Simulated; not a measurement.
# MnAl: varying the input, part 2 of 3

The task: vary one input for MnAl at random, run each variation, and where one fails, undo its changes one group at a time.

DFT PBE, scalar-relativistic, plane waves, PAW for the reference; the trials change it, as their inputs show.

These settings were drawn at random to show what each does; none of the numbers is a converged property of the crystal.

The input of step 2, to which the differences refer:

```yaml
crystal:
  lattice:
    - [2.947898, 0.0, 0.0]
    - [0.0, 2.947898, 0.0]
    - [0.0, 0.0, 2.947898]
  atoms:
    - { symbol: Mn, position: [0.5, 0.5, 0.5], spin: 4.0 }
    - { symbol: Al, position: [0.0, 0.0, 0.0] }
basis:
  ecutwfc: 420
kpoints:
  mp_grid: { grid: [6, 6, 6] }
hamiltonian:
  xc: pbe
scf:
  occupations: { method: gaussian, width: 0.1 }
  lower_state_search: "off"
output:
  forces: true
  stress: true
  eigenvalues: true
  populations: true
magnetization:
  spin_polarized: true
```

**6. Trial 4**

File input.yaml:

```yaml
crystal:
  lattice:
    - [2.947898, 0.0, 0.0]
    - [0.0, 2.947898, 0.0]
    - [0.0, 0.0, 2.947898]
  atoms:
    - { symbol: Mn, position: [0.5, 0.5, 0.5], spin: 1.91 }
    - { symbol: Al, position: [0.0, 0.0, 0.0] }
  symmetry: { tolerance: 0.001 }
basis:
  ecutwfc: 420
kpoints:
  mp_grid: { grid: [1, 1, 1] }
hamiltonian:
  xc: optb88
scf:
  occupations: { method: cold }
  lower_state_search: "off"
  max_iter: 69
output:
  forces: true
  stress: true
  eigenvalues: true
  populations: true
magnetization:
  spin_polarized: true
```

Command:

```console
$ dft run input.yaml --threads 1 --pin off --max-ram 1331MiB --backend cpu --events-out ev --progress --plain --runs-dir out
```

Standard output:

```text
Error: YAML parse error: error: line 15 column 7: hamiltonian.xc: unknown variant `optb88`, expected one of `lda`, `lda-pw`, `pw92`, `pbe`, `pbesol`, `rpbe`, `revpbe`, `blyp`, `pbe0`, `revpbe0`, `b3lyp`, `b3lyp5`, `hse06`, `wpbeh`, `hiss`, `lc_wpbe`, `cam_b3lyp`, `hf`, `r2scan`, `r2scanh`, `r2scan0`, `r2scan50`
  --> <input>:15:7
   |
13 |   mp_grid: { grid: [1, 1, 1] }
14 | hamiltonian:
15 |   xc: optb88
   |       ^ hamiltonian.xc: unknown variant `optb88`, expected one of `lda`, `lda-pw`, `pw92`, `pbe`, `pbesol`, `rpbe`, `revpbe`, `blyp`, `pbe0`, `revpbe0`, `b3lyp`, `b3lyp5`, `hse06`, `wpbeh`, `hiss`, `lc_wpbe`, `cam_b3lyp`, `hf`, `r2scan`, `r2scanh`, `r2scan0`, `r2scan50`
16 | scf:
17 |   occupations: { method: cold }
   |
```

Wall time 0.06 s (1 thread, shared host); peak memory 0.05 GiB.

The program refuses the input.

**7. Trial 4, with the functional set back**

Edit input.yaml of step 6 so:

```diff
@@ -14,3 +14,3 @@
 hamiltonian:
-  xc: optb88
+  xc: pbe
 scf:
```

Command:

```console
$ dft run input.yaml --threads 1 --pin off --max-ram 1331MiB --backend cpu --events-out ev --progress --plain --runs-dir out
```

Standard output:

```text
Warning: RAYON_NUM_THREADS=1 ignored (pool sized by the plan → 1); use --threads N
Engine: dft, x86_64-unknown-linux-gnu
Pseudopotentials: kind: paw
Pseudopotential: Mn, paw, valence charge 15, recommended cutoff 420 eV (normal), Mn.paw
Pseudopotential: Al, paw, valence charge 3, recommended cutoff 420 eV (normal), Al.paw
Functional definition: PBE
  parameter kappa = 0.804
  parameter beta = 0.06672455060314922
  exchange = pbe_x(kappa = kappa, mu = beta*pi^2/3)
  correlation = pbe_c(beta = beta)
Crystal: 2 atoms, lattice volume = 25.618 Å³
Basis set: ecut = 420 eV, 485 PW (Γ), exchange–correlation on 40×40×40 points (8 copies of the dense FFT grid, shifted against one another)
Bands: 14, of which v1, the nominal top of the filled ones, is band 9 counted from 1 (8 counted from 0)
Symmetry: 48 space group operations
Space group: Pm-3m (ITA 221), of the structure as read, at distance tolerance 2.9e-3 Å
Magnetic group: BNS 221.92 (UNI 1594), of the structure as read, at distance tolerance 2.9e-3 Å
k-points: 1
Non-local potential: Mn, projectors of the file, l = 0: 3, l = 1: 2, l = 2: 3, l = 3: 1
Non-local potential: Al, projectors of the file, l = 0: 2, l = 1: 2, l = 2: 1
PAW form: soft (Blöchl's): semilocal exchange-correlation on the pseudo side does not see the compensation charge
PAW one-centre angular grid: Mn, 590 points (default); XC on 64 Gauss nodes
PAW one-centre angular grid: Al, 110 points (default); XC on 64 Gauss nodes
Initial density: superposition of atomic densities (chi_scale 0.1, normalization cell)
Starting moments: Σ|m| = 1.91 μB on 1 of 2 sites
Initial wavefunctions: pseudopotential atomic-orbital guess
Functional: x = pbe(κ = 0.804, μ = 0.2195149727645171), c = pbe(β = 0.06672455060314922)
SCF iter   1: F=—  HF=-4439.038891 eV  |F-HF|=—  |Δ(HF+E_count)|=         —  Δρ=1.43e-1 (↑1.43e-1 ↓1.07e-1)  dr2=1.73e1  dr2_m=2.61e-1  M=2.000 μB ∫|m|=2.108 μB  β_m=1.00  ethr=3.10e-3  ⟨swp⟩=4.5  Hψ=137  notcnv=0
preconditioner: auto → none  [insulator: Δε(μ)=1.605 eV  Ē_g=8.599 eV  σ=0.100 eV  W_gap=0.67  n_scr=6 (ndim 8)  ℏωp=23.2 eV  f_vac=0.000  D(μ)=18.85/eV (n_scr^D=690)  ε∞_Penn≈8.3]
SCF iter   2: F=—  HF=-4435.998857 eV  |F-HF|=—  |Δ(HF+E_count)|=    3.04e0  S|Δr|=    0.00e0  Δρ=1.64e-1 (↑7.45e-2 ↓1.64e-1)  dr2=9.15e0  dr2_m=1.11e0  M=4.000 μB ∫|m|=4.011 μB  β_m=1.00  ethr=3.10e-3  ⟨swp⟩=4.0  Hψ=82  notcnv=0
SCF iter   3: F=—  HF=-4435.085839 eV  |F-HF|=—  |Δ(HF+E_count)|=   9.13e-1  S|Δr|=    0.00e0  Δρ=9.94e-2 (↑4.95e-2 ↓9.94e-2)  dr2=2.46e0  dr2_m=1.04e0  M=2.000 μB ∫|m|=2.166 μB  β_m=0.30  ethr=3.10e-3  ⟨swp⟩=3.5  Hψ=74  notcnv=0
SCF iter   4: F=—  HF=-4440.801729 eV  |F-HF|=—  |Δ(HF+E_count)|=    5.72e0  S|Δr|=    0.00e0  Δρ=3.92e-1 (↑3.92e-1 ↓1.46e-1)  dr2=8.53e1  dr2_m=3.74e0  M=4.000 μB ∫|m|=4.005 μB  β_m=0.30  ethr=3.10e-3  ⟨swp⟩=3.5  Hψ=100  notcnv=0
SCF iter   5: F=—  HF=-4435.349046 eV  |F-HF|=—  |Δ(HF+E_count)|=    5.45e0  S|Δr|=    0.00e0  Δρ=5.89e-2 (↑5.28e-2 ↓5.89e-2)  dr2=2.68e0  dr2_m=2.01e-1  M=2.000 μB ∫|m|=2.114 μB  β_m=0.30  ethr=3.10e-3  ⟨swp⟩=3.5  Hψ=93  notcnv=0  defer=1
SCF iter   6: F=—  HF=-4435.130567 eV  |F-HF|=—  |Δ(HF+E_count)|=   2.18e-1  S|Δr|=    0.00e0  Δρ=3.49e-2 (↑3.20e-2 ↓3.49e-2)  dr2=7.95e-1  dr2_m=9.46e-2  M=2.000 μB ∫|m|=2.116 μB  β_m=1.00  ethr=3.10e-3  ⟨swp⟩=2.0  Hψ=48  notcnv=0  defer=1
SCF iter   7: F=—  HF=-4435.354355 eV  |F-HF|=—  |Δ(HF+E_count)|=   2.24e-1  S|Δr|=    0.00e0  Δρ=3.30e-2 (↑3.30e-2 ↓1.64e-2)  dr2=6.83e-1  dr2_m=1.74e-2  M=2.000 μB ∫|m|=2.137 μB  β_m=1.00  ethr=3.10e-3  ⟨swp⟩=2.0  Hψ=40  notcnv=0  defer=1
SCF iter   8: F=—  HF=-4435.279236 eV  |F-HF|=—  |Δ(HF+E_count)|=   7.51e-2  S|Δr|=    0.00e0  Δρ=1.95e-2 (↑1.95e-2 ↓1.47e-2)  dr2=3.54e-1  dr2_m=1.53e-3  M=2.000 μB ∫|m|=2.138 μB  β_m=1.00  ethr=3.10e-3  ⟨swp⟩=1.5  Hψ=28  notcnv=0  defer=1
SCF iter   9: F=—  HF=-4435.232658 eV  |F-HF|=—  |Δ(HF+E_count)|=   4.66e-2  S|Δr|=    0.00e0  Δρ=1.22e-2 (↑1.22e-2 ↓9.43e-3)  dr2=1.36e-1  dr2_m=5.54e-4  M=2.000 μB ∫|m|=2.138 μB  β_m=0.30  ethr=1.97e-3  ⟨swp⟩=1.5  Hψ=31  notcnv=0  defer=1
Mixer restart at iter 9: flushing history
spin-set hold released at iteration 9 (site moments contracting): the magnetisation degrees of freedom join the quasi-Newton model from the next iteration; the mixer history was flushed
[... 2 lines left out ...]
SCF iter  12: F=—  HF=-4435.213038 eV  |F-HF|=—  |Δ(HF+E_count)|=   7.57e-3  S|Δr|=    0.00e0  Δρ=4.64e-3 (↑4.15e-3 ↓4.64e-3)  dr2=2.05e-2  dr2_m=1.15e-4  M=2.000 μB ∫|m|=2.141 μB  β_m=0.20  ethr=3.01e-4  ⟨swp⟩=1.5  Hψ=28  notcnv=0  defer=1
SCF iter  13: F=—  HF=-4435.210671 eV  |F-HF|=—  |Δ(HF+E_count)|=   2.37e-3  S|Δr|=    0.00e0  Δρ=8.73e-3 (↑3.39e-3 ↓8.73e-3)  dr2=2.29e-2  dr2_m=4.32e-3  M=2.122 μB ∫|m|=2.224 μB  β_m=0.38  ethr=1.14e-4  ⟨swp⟩=2.0  Hψ=40  notcnv=0  defer=1
SCF iter  14: F=—  HF=-4435.211472 eV  |F-HF|=—  |Δ(HF+E_count)|=   8.01e-4  S|Δr|=    0.00e0  Δρ=1.24e-2 (↑4.07e-3 ↓1.24e-2)  dr2=4.49e-2  dr2_m=1.03e-2  M=2.172 μB ∫|m|=2.262 μB  β_m=0.43  ethr=1.14e-4  ⟨swp⟩=1.0  Hψ=27  notcnv=0  defer=1
SCF iter  15: F=—  HF=-4435.210563 eV  |F-HF|=—  |Δ(HF+E_count)|=   9.09e-4  S|Δr|=    0.00e0  Δρ=7.29e-3 (↑2.42e-3 ↓7.29e-3)  dr2=1.52e-2  dr2_m=3.73e-3  M=2.119 μB ∫|m|=2.224 μB  β_m=0.71  ethr=1.14e-4  ⟨swp⟩=1.0  Hψ=27  notcnv=0  defer=1
SCF iter  16: F=—  HF=-4435.210146 eV  |F-HF|=—  |Δ(HF+E_count)|=   4.17e-4  S|Δr|=    0.00e0  Δρ=3.39e-3 (↑1.19e-3 ↓3.39e-3)  dr2=3.09e-3  dr2_m=8.51e-4  M=2.083 μB ∫|m|=2.199 μB  β_m=0.59  ethr=8.46e-5  ⟨swp⟩=1.0  Hψ=27  notcnv=0  defer=1
SCF iter  17: F=—  HF=-4435.210140 eV  |F-HF|=—  |Δ(HF+E_count)|=   5.24e-6  S|Δr|=    0.00e0  Δρ=2.33e-3 (↑8.47e-4 ↓2.33e-3)  dr2=1.44e-3  dr2_m=4.10e-4  M=2.078 μB ∫|m|=2.196 μB  β_m=0.52  ethr=1.72e-5  ⟨swp⟩=1.0  Hψ=27  notcnv=0  defer=1
SCF iter  18: F=—  HF=-4435.210157 eV  |F-HF|=—  |Δ(HF+E_count)|=   1.67e-5  S|Δr|=    0.00e0  Δρ=4.47e-4 (↑2.02e-4 ↓4.47e-4)  dr2=6.04e-5  dr2_m=1.55e-5  M=2.073 μB ∫|m|=2.193 μB  β_m=0.76  ethr=7.98e-6  ⟨swp⟩=2.0  Hψ=30  notcnv=0  defer=1
SCF iter  19: F=—  HF=-4435.210255 eV  |F-HF|=—  |Δ(HF+E_count)|=   9.85e-5  S|Δr|=    0.00e0  Δρ=1.06e-4 (↑7.81e-5 ↓1.06e-4)  dr2=5.85e-6  dr2_m=6.20e-7  M=2.073 μB ∫|m|=2.193 μB  β_m=0.88  ethr=3.36e-7  ⟨swp⟩=2.5  Hψ=41  notcnv=0  defer=1
SCF iter  20: F=—  HF=-4435.210257 eV  |F-HF|=—  |Δ(HF+E_count)|=   1.11e-6  S|Δr|=    0.00e0  Δρ=2.27e-4 (↑7.46e-5 ↓2.27e-4)  dr2=1.66e-5  dr2_m=2.86e-6  M=2.070 μB ∫|m|=2.190 μB  β_m=0.88  ethr=3.25e-8  ⟨swp⟩=2.0  Hψ=38  notcnv=0  defer=1
SCF iter  21: F=-4435.210256 eV  HF=-4435.210256 eV  |F-HF|=2.64e-8  |Δ(HF+E_count)|=   9.45e-7  S|Δr|=    0.00e0  Δρ=8.70e-6 (↑2.75e-6 ↓8.70e-6)  dr2=3.11e-8  dr2_m=2.66e-9  M=2.072 μB ∫|m|=2.192 μB  ethr=5.56e-10  ⟨swp⟩=6.0  Hψ=146  notcnv=0
SCF 1 converged in 21 iterations: F = -4435.210256 eV  dr2 = 3.11e-8
this state was not tested for a lower state beside it, because cold or Methfessel-Paxton smearing, or corrected tetrahedra, fill the levels in a way that the test cannot read (fill_not_monotonic; see scf.lower_state_search)
SCF converged after 21 iterations
Magnetization: 2.0722 μB (10.0361 up, 7.9639 down)
Absolute magnetization: 2.1931 μB (∫|ρ↑−ρ↓|, with the PAW one-centre terms)
Spin contamination: 0.0091 ħ² per cell (⟨S²⟩ above its minimum at these occupations)
Per-site moments (μB) at R_I (Å): [(1.975372730539436, 1.0530937542532024), (0.01779282124208282, 1.0530937542532024)]
Free energy (F): -4435.210256 eV
Harris-Foulkes:  -4435.210256 eV  (|F-HF|=2.64e-8)
Internal energy: -4435.155060 eV  (E = F + TS)
E sigma→0 (E₀):  -4435.191857 eV
Entropy (-TS):   -0.055195 eV (-27.598 meV/atom)
Fermi energy:    18.451449 eV
Step filling:    the computed levels leave a gap of 0.0000 eV = 0.0 smearing widths at the electron count; against every level under it full and every level over it empty, smearing changes F+E_penalty+E_count by -51.166 meV and its σ→0 estimate by -32.767 meV
--- Per-component energies (eV) ---
  E_band       = -172.730729
  E_kinetic    = 349.442385
  E_local      = -2344.663828  (includes V_loc(G=0)·N_el)
  E_nonlocal   = 260.543556
  E_hartree    = 1033.020104
  E_xc         = -156.495259
  E_vxc        = -178.456120  (∫ρ·V_xc dr)
  E_paw        = -1779.177653  (= ΣΔE_a)
  E_vpaw       = -325.625582  (= ΣTr[D̂ρ^β])
  E_aug_tail   = -0.000010  (compensation charges beyond the density's cutoff)
  E_ewald      = -1797.824355
  E_smearing   = -0.055195  (= −TS)
  E_closure    = -0.000000  (closes the sum)
  Σ components = -4435.210256   (vs F -4435.210256, Δ=0.00e0)
--- Forces (eV/Å), atoms counted from 1 ---
  atom   1  Mn     0.00000000    -0.00000000    -0.00000000
  atom   2  Al    -0.00000000    -0.00000000    -0.00000000
  max |Σ_I F_I| component: 1.46e-25 eV/Å
--- Stress (GPa, compression-positive) ---
      -20.403498       0.000000       0.000000
        0.000000     -20.403498       0.000000
        0.000000       0.000000     -20.403498
  P = ⅓ Tr σ = -20.4035 GPa (-204.035 kbar)
--- Band table (eV) ---
  k-point 0 ↑: bands = ["-61.6959", "-30.6051", "-30.6051", "-30.6051", "2.8112", "13.1172", "13.1172", "16.1869", "16.1869", "16.1869", "18.5753", "18.5753", "18.5753", "23.1575"]
  k-point 0 ↓: bands = ["-59.6707", "-28.6107", "-28.6107", "-28.6107", "3.0120", "13.5986", "13.5986", "18.4636", "18.4636", "18.4636", "18.9857", "18.9857", "18.9857", "23.4566"]
--- Löwdin populations: 2 sites ---
  site symbol       q [e]    m [muB]
     0     Mn     16.2115     2.1170
     1     Al      1.0228     0.0215
  spilling = 0.042539 (of n_electrons = 18.000000)
```

Run time: 2 s. Hardware: 1 thread of an x86-64 CPU, shared host; peak memory 0.27 GiB.

The run converges in 21 SCF iterations on 1 irreducible k-points: energy 776 meV per atom above the reference, pressure -20.40 GPa, no gap on the mesh, cell moment 2.07 μB. It warns that the state wasn't tested for a lower one.

[end of part 2 of 3]
